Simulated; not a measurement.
Density of states of ZrO₂ (P2_1/c, a = 5.190 Å, b = 5.242 Å, c = 5.378 Å, α = 90.00°, β = 99.68°, γ = 90.00°), in states per eV and primitive cell, averaged over bins of 0.5 eV. Level of theory: DFT PBE, scalar-relativistic, plane waves, PAW.

Cutoff 420 eV; k points 6×6×6 on the computed 12-atom cell (Γ-centred); Gaussian smearing, width 0.02 eV; no spin polarisation.

The cell is relaxed at this level. The states (both spins) are summed by tetrahedra on a 9×9×9 mesh at the self-consistent density. Energies are bin centres; the table starts no lower than −8 eV and ends at 6 eV, or lower where the solved bands end.

The gap is 3.65 eV at this level, with the zero inside it.

```csv
E − E_F (eV),total,O 2p,Zr 4d,O 2s,Zr 5s
-6.50,3.82,2.59,0.98,0.02,0.17
-6.00,12.64,8.68,3.46,0.06,0.24
-5.50,10.38,7.43,2.49,0.07,0.19
-5.00,9.08,6.90,1.72,0.08,0.17
-4.50,9.30,7.45,1.37,0.11,0.16
-4.00,10.21,8.40,1.36,0.10,0.16
-3.50,12.13,10.35,1.32,0.09,0.12
-3.00,12.88,11.52,0.96,0.06,0.07
-2.50,12.78,11.87,0.60,0.04,0.03
-2.00,2.77,2.66,0.07,0.00,0.00
-1.50,0.00,0.00,0.00,0.00,0.00
-1.00,0.00,0.00,0.00,0.00,0.00
-0.50,0.00,0.00,0.00,0.00,0.00
0.00,0.00,0.00,0.00,0.00,0.00
0.50,0.00,0.00,0.00,0.00,0.00
1.00,0.00,0.00,0.00,0.00,0.00
1.50,0.00,0.00,0.00,0.00,0.00
2.00,2.65,0.29,2.27,0.01,0.03
2.50,8.08,0.87,6.90,0.07,0.09
3.00,8.10,0.93,6.82,0.11,0.07
3.50,10.06,1.26,8.22,0.24,0.08
4.00,9.33,1.33,7.22,0.42,0.09
4.50,5.54,0.90,4.04,0.29,0.09
5.00,8.02,1.18,5.57,0.66,0.25
5.50,6.58,1.04,4.26,0.61,0.35
```

The columns after the total are the main Löwdin projections on the occupied valence shells of the potentials; 2 others are left out. The rest of the total lies in those, in shells that are empty in the free atom, which aren't projected, and between the atoms.

Cost: 1 run of about 6.8 core-minutes, on AMD EPYC 7571 (shared hosts).